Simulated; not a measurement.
# AlRh (Pm-3m): notebook, part 2 of 2

## Step 4: Band structure, RPBE

input.yaml

```yaml
crystal:
  lattice:
    - [2.97732247, 0.0, 0.0]
    - [0.0, 2.97732247, 0.0]
    - [0.0, 0.0, 2.97732247]
  atoms:
    - { symbol: Rh, position: [0.5, 0.5, 0.5] }
    - { symbol: Al, position: [0.0, 0.0, 0.0] }
hamiltonian:
  xc: rpbe
  pseudopotentials: { kind: paw }
kpoints:
  mp_grid: { grid: [9, 9, 9] }
  band_path:
    path:
      - [[0.0, 0.0, 0.0], [0.0, 0.5, 0.0], [0.5, 0.5, 0.0], [0.0, 0.0, 0.0], [0.5, 0.5, 0.5], [0.0, 0.5, 0.0]]
      - [[0.5, 0.5, 0.0], [0.5, 0.5, 0.5]]
    npoints: 14
scf:
  occupations: { method: fermi_dirac, width: 0.05 }
  n_extra_bands: 6
output:
  forces: true
  stress: true
  eigenvalues: true
  fatbands: true
```

Potentials or basis: built-in PAW.

Command:

```sh
dft run input.yaml --threads 2 --pin off --max-ram 5632MiB --backend cpu --events-out ev --progress --plain --runs-dir out
```

The log of the run:

```text
Warning: RAYON_NUM_THREADS=2 ignored (pool sized by the plan → 2); use --threads N
scf.n_extra_bands = 6 over 10 filled bands (N_el = 20.0): the run solves 16 bands
Engine: dft, aarch64-unknown-linux-gnu
Pseudopotentials: kind: paw
Pseudopotential: Rh, paw, valence charge 17, recommended cutoff 420 eV (normal), Rh.paw
Pseudopotential: Al, paw, valence charge 3, recommended cutoff 420 eV (normal), Al.paw
Functional definition: RPBE
  parameter kappa = 0.804
  parameter beta = 0.06672455060314922
  exchange = rpbe_x(kappa = kappa, mu = beta*pi^2/3)
  correlation = pbe_c(beta = beta)
Crystal: 2 atoms, lattice volume = 26.392 Å³
Basis set: ecut = 420 eV, 485 PW (Γ), exchange–correlation on 40×40×40 points (8 copies of the dense FFT grid, shifted against one another)
Bands: 16, of which v1, the nominal top of the filled ones, is band 10 counted from 1 (9 counted from 0)
Symmetry: 48 space group operations
Space group: Pm-3m (ITA 221), of the structure as read, at distance tolerance 3.0e-5 Å
k-points: 35 of 729
Non-local potential: Rh, projectors of the file, l = 0: 3, l = 1: 2, l = 2: 2, l = 3: 1
Non-local potential: Al, projectors of the file, l = 0: 2, l = 1: 2, l = 2: 1
PAW form: soft (Blöchl's): semilocal exchange-correlation on the pseudo side does not see the compensation charge
PAW frozen core: Rh, regenerated for the run's functional, and the local potential with it (the file was generated under x = pbe(κ = 0.804, μ = 0.2195149727645171), c = pbe(β = 0.06672455060314922))
PAW frozen core: Al, regenerated for the run's functional, and the local potential with it (the file was generated under x = pbe(κ = 0.804, μ = 0.2195149727645171), c = pbe(β = 0.06672455060314922))
[... 14 lines left out ...]
NSCF: frozen V_eff on 86 k-points
SCF converged after 6 iterations
Free energy (F): -6952.922362 eV
Harris-Foulkes:  -6952.922362 eV  (|F-HF|=9.09e-13)
Internal energy: -6952.919973 eV  (E = F + TS)
E sigma→0 (E₀):  -6952.921168 eV
Entropy (-TS):   -0.002389 eV (-1.195 meV/atom)
Fermi energy:    17.150442 eV
--- Per-component energies (eV) ---
  E_band       = -142.893251
  E_kinetic    = 603.230780
  E_local      = -2171.033528  (includes V_loc(G=0)·N_el)
  E_nonlocal   = 363.495898
  E_hartree    = 823.884243
  E_xc         = -264.677629
  E_vxc        = -311.022845  (∫ρ·V_xc dr)
  E_paw        = -4065.253935  (= ΣΔE_a)
  E_vpaw       = -275.333103  (= ΣTr[D̂ρ^β])
  E_aug_tail   = 0.000901  (compensation charges beyond the density's cutoff)
  E_ewald      = -2242.445331
  E_core_change = -0.121372  (= ΣΔE_core)
  E_smearing   = -0.002389  (= −TS)
  E_closure    = 0.000000  (closes the sum)
  Σ components = -6952.922362   (vs F -6952.922362, Δ=0.00e0)
--- Forces (eV/Å), atoms counted from 1 ---
  atom   1  Rh     0.00000000    -0.00000000    -0.00000000
  atom   2  Al    -0.00000000     0.00000000     0.00000000
  max |Σ_I F_I| component: 1.45e-28 eV/Å
--- Stress (GPa, compression-positive) ---
        8.534713      -0.000000      -0.000000
        0.000000       8.534713       0.000000
        0.000000       0.000000       8.534713
  P = ⅓ Tr σ = 8.5347 GPa (85.347 kbar)
--- Band table (eV; the first three rows and the last of 35) ---
  k-point 0: bands = ["-61.6500", "-29.5190", "-29.5190", "-29.5190", "6.3863", "12.2438", "12.2438", "15.4912", "15.4912", "15.4912", "22.3104", "22.3104", "22.3104", "26.7259", "26.7259", "31.2324"]
  k-point 1: bands = ["-61.6488", "-29.5365", "-29.5176", "-29.5176", "6.6196", "12.3170", "12.3191", "15.2673", "15.2673", "15.5149", "21.1273", "22.7251", "22.7251", "26.3359", "27.6248", "32.0051"]
  k-point 2: bands = ["-61.6458", "-29.5806", "-29.5140", "-29.5140", "7.2962", "12.4031", "12.5110", "14.7739", "14.7739", "15.5756", "19.2623", "23.7923", "23.7923", "25.4245", "28.6557", "33.1122"]
  k-point 34: bands = ["-61.6204", "-29.6313", "-29.6310", "-29.6310", "11.2118", "11.4131", "11.4131", "16.4360", "16.4360", "18.9066", "19.4564", "20.2745", "20.2745", "24.1700", "24.1700", "24.5922"]
```

Wall time 1.1 s (2 threads of Arm Neoverse V2, shared host); peak memory 0.26 GiB.

Results:

```yaml
Free_energy: -6952.9224 eV
Pressure: 8.5 GPa
Band_gap_on_the_k_mesh: none (metal or under the smearing width)
```

Levels at the corners of the path, in eV from the Fermi level:
```tsv
point	band 7	band 8	band 9	band 10	band 11	band 12	band 13	band 14
Γ	-4.91	-1.66	-1.66	-1.66	5.16	5.16	5.16	9.58
X	-4.21	-3.16	-3.16	-1.45	0.36	6.67	10.03	10.03
M	-2.81	-2.81	-2.48	-2.48	-0.48	3.57	4.49	9.99
Γ	-4.91	-1.66	-1.66	-1.66	5.16	5.16	5.16	9.58
R	-5.84	-0.40	-0.40	1.94	2.93	2.93	2.93	6.77
X	-4.21	-3.16	-3.16	-1.45	0.36	6.67	10.03	10.03
M	-2.81	-2.81	-2.48	-2.48	-0.48	3.57	4.49	9.99
R	-5.84	-0.40	-0.40	1.94	2.93	2.93	2.93	6.77
```

Caveat: the PAW data sets come from PBE, with cores solved anew for the run's functional, which leaves a small shift of forces and pressure.

## Step 5: Overview

| level | gap on the mesh (eV) | pressure (GPa) |
| --- | --- | --- |
| PBE | none | 4.8 |
| PBEsol | none | -1.2 |
| RPBE | none | 8.5 |

Alike in all rows: task band structure; potentials or basis built-in PAW; no spin polarisation; cell as given; k mesh 9 × 9 × 9; cutoff (eV) 420; smearing fermi-dirac 0.05 eV.

Every run on the cell as given and a fine mesh finds a metal. The pressure there spans -1.2 GPa (PBEsol) to 8.5 GPa (RPBE); a positive pressure means that this level wants a larger cell, a negative one a smaller.

Caveats: the PAW data sets come from PBE, with cores solved anew for the run's functional, which leaves a small shift of forces and pressure (some runs).

Absolute energies hang on the potentials; compare differences alone.
